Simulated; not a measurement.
A first try at a relaxation of cell and ions of ZnSe, space group F-43m, using the DFT code, driven from Python.

Script `vcrelax.py`:
```python
"""Relax cell and ions of ZnSe."""

import dft as az
from ase import Atoms
from ase.neighborlist import neighbor_list
import matplotlib.pyplot as plt
import numpy as np

FUNCTIONAL = "pbe"
FILLING = "fixed"
LEVEL = "mp2"
FMAX = 0.02

def edges_and_angles(cell):
    cell = np.asarray(cell)
    a, b, c = np.linalg.norm(cell, axis=1)
    cosines = cell[1] @ cell[2] / (b * c), cell[0] @ cell[2] / (a * c), cell[0] @ cell[1] / (a * b)
    return (a, b, c, *np.degrees(np.arccos(cosines)))

vectors = np.array([
    [0.0, 2.8338, 2.8338],
    [2.8338, 0.0, 2.8338],
    [2.8338, 2.8338, 0.0],
])
structure = (
    az.Lattice.of(vectors)
    .atom("Zn", [0.0, 0.0, 0.0])
    .atom("Se", [0.25, 0.25, 0.25])
)

# every cell quantity that the symmetry leaves free
calculation = structure.calculation()
calculation = calculation.kpoints(6)
calculation = calculation.functional(FUNCTIONAL)
calculation = calculation.basis(17 * az.Ha)
calculation = calculation.occupations(FILLING)
calculation = calculation.correlation(LEVEL)
calculation = calculation.relax(force_tolerance=FMAX, max_steps=30, cell=True)
calculation = calculation.band_table()
steps = []


def follow(event):
    if event["event"] != "relax_step":
        return
    row = event["data"]
    steps.append(row)
    print(f"step {row['step']:3d}  E = {row['lagrangian_ev']:.5f} eV  largest force component = {row['allowed_force_max_ev_ang']:.4f} eV/A  P = {row['pressure_gpa']:.3f} GPa")


done = calculation.session().plan(threads=1).execute(on_event=follow)
r = done.report

first, last = steps[0], steps[-1]
symbols = [site.symbol for site in done.lattice.sites]
print(f"energy gained {first['lagrangian_ev'] - last['lagrangian_ev']:.4f} eV in {len(steps) - 1} steps")
for label, vectors in (("before", first["cell_ang"]), ("after", done.lattice.cell_ang)):
    print(label, "a b c (A) {:.4f} {:.4f} {:.4f}  angles {:.2f} {:.2f} {:.2f}".format(*edges_and_angles(vectors)), f" V = {abs(np.linalg.det(vectors)):.3f} A^3")
print("final stress xx yy zz (GPa, compression positive):", np.round(np.diag(r["stress_gpa"]), 3) + 0.0)

print("relaxed fractional positions")
for site in done.lattice.sites:
    print(f"  {site.symbol:2s}", " ".join(f"{v % 1:8.5f}" for v in np.round(site.position_frac, 5)))

final = Atoms(symbols, positions=last["positions_ang"], cell=done.lattice.cell_ang, pbc=True)
i, j, d = neighbor_list("ijd", final, 4.5)
print("neighbours within 1.1 times the shortest distance of each atom (A)")
for atom in range(len(final)):
    near = [m for m in np.argsort(d) if i[m] == atom]
    shell = [m for m in near if d[m] < 1.1 * d[near[0]]]
    print(f"{symbols[atom]}{atom} ({len(shell)}):", ", ".join(f"{symbols[j[m]]} {d[m]:.3f}" for m in shell))

fig, (top, bottom) = plt.subplots(2, 1, sharex=True, figsize=(4.5, 4))
top.plot([s["lagrangian_ev"] - last["lagrangian_ev"] for s in steps], "o-")
top.set_ylabel("E - E(final) (eV)")
bottom.semilogy([max(s["allowed_force_max_ev_ang"], 1e-6) for s in steps], "s-")
bottom.set(xlabel="step", ylabel="largest force (eV/A)")
fig.tight_layout()
fig.savefig("relax.png", dpi=100)

print("atom   start x y z (A)              end x y z (A)")
for symbol, a, b in zip(symbols, first["positions_ang"], last["positions_ang"]):
    print(f"{symbol:3s}", " ".join(f"{v:8.4f}" for v in a), "  ", " ".join(f"{v:8.4f}" for v in b))

print(f"free energy      {r['free_energy_ev']:.5f} eV")
print(f"per atom         {r['free_energy_ev'] / len(done.lattice.sites):.5f} eV")
print(f"SCF iterations   {r['n_iterations']}  (converged: {r['converged']})")

table = np.array(r["eigenvalues_ev"]) - r["fermi_energy_ev"]
filling = np.array(r["occupations"])
weights = np.tile(r["kweights"], len(table) // len(r["kweights"]))
print("band   lowest  highest (eV from E_F)  electrons")
for band in range(table.shape[1]):
    if table[:, band].max() > -8:
        print(f"{band + 1:4d} {table[:, band].min():8.3f} {table[:, band].max():8.3f} {weights @ filling[:, band]:18.4f}")
print("electrons counted from the table:", round(float(weights @ filling.sum(axis=1)), 5))
```

```console
$ python vcrelax.py
Traceback (most recent call last):
  File "vcrelax.py", line 51, in <module>
    done = calculation.session().plan(threads=1).execute(on_event=follow)
           ~~~~~~~~~~~~~~~~~~~^^
  ...
dft.RefusalError: invalid value for `correlation`: it needs basis.gaussian or hamiltonian.integrals
$ echo $?
1
```
(Library frames cut from the traceback.)

Find the fault and give the corrected script.

The fault: a wavefunction method is asked of a plane-wave crystal. The change:

```diff
--- before
+++ after
@@ -10,3 +10,2 @@
 FILLING = "fixed"
-LEVEL = "mp2"
 FMAX = 0.02
@@ -36,3 +35,2 @@
 calculation = calculation.occupations(FILLING)
-calculation = calculation.correlation(LEVEL)
 calculation = calculation.relax(force_tolerance=FMAX, max_steps=30, cell=True)
```

The mended script runs so:

```console
$ python vcrelax.py
step   1  E = -8789.52293 eV  largest force component = 0.0000 eV/A  P = 2.125 GPa
step   2  E = -8789.53226 eV  largest force component = 0.0000 eV/A  P = 0.529 GPa
step   3  E = -8789.53287 eV  largest force component = 0.0000 eV/A  P = 0.031 GPa
step   4  E = -8789.53324 eV  largest force component = 0.0000 eV/A  P = 0.036 GPa
energy gained 0.0103 eV in 3 steps
before a b c (A) 4.0076 4.0076 4.0076  angles 60.00 60.00 60.00  V = 45.513 A^3
after a b c (A) 4.0533 4.0533 4.0533  angles 60.00 60.00 60.00  V = 47.088 A^3
final stress xx yy zz (GPa, compression positive): [0.036 0.036 0.036]
relaxed fractional positions
  Zn  0.00000  0.00000  0.00000
  Se  0.25000  0.25000  0.25000
neighbours within 1.1 times the shortest distance of each atom (A)
Zn0 (4): Se 2.482, Se 2.482, Se 2.482, Se 2.482
Se1 (4): Zn 2.482, Zn 2.482, Zn 2.482, Zn 2.482
atom   start x y z (A)              end x y z (A)
Zn    0.0000   0.0000   0.0000      0.0000  -0.0000   0.0000
Se    1.4169   1.4169   1.4169      1.4331   1.4331   1.4331
free energy      -8789.53324 eV
per atom         -4394.76662 eV
SCF iterations   7  (converged: True)
band   lowest  highest (eV from E_F)  electrons
   7   -6.433   -6.319             2.0000
   8   -6.428   -6.196             2.0000
   9   -6.428   -6.071             2.0000
  10   -6.104   -6.044             2.0000
  11   -6.089   -5.839             2.0000
  12   -5.012   -0.000             2.0000
  13   -2.983   -0.000             2.0000
  14   -2.405    0.000             2.0000
  15    1.153    4.680             0.0000
  16    3.462    6.476             0.0000
  17    5.817   10.485             0.0000
  18    5.817   11.017             0.0000
electrons counted from the table: 28.0
```

Caveats:
- Total energies depend on the potentials; only differences at equal settings carry meaning.
- Forces vanish by symmetry, so the ions can't move, and the end may be a saddle.
- The computed bands are complete only to about 5.8 eV above the Fermi level.
- The Fermi level of a run with fixed occupations marks the highest occupied state on its mesh, not mid-gap.
- Energies along a relaxation are free energies. Rows at an unchanged volume are solved on a plane-wave basis chosen afresh for that cell, so the energy can jump there; the script counts such rows among its steps.
- Edges and angles are those of the cell as typed, here a primitive one, not of the conventional cell.
- The starting cell is as deposited in a crystallographic database; the results hold for this polymorph, which needn't be the stable one.
- Levels are Kohn-Sham eigenvalues on this mesh, without spin-orbit coupling.
- The whole script took 8.1 s on 1 thread of Arm Neoverse V2 (shared host), peak memory 0.45 GiB.
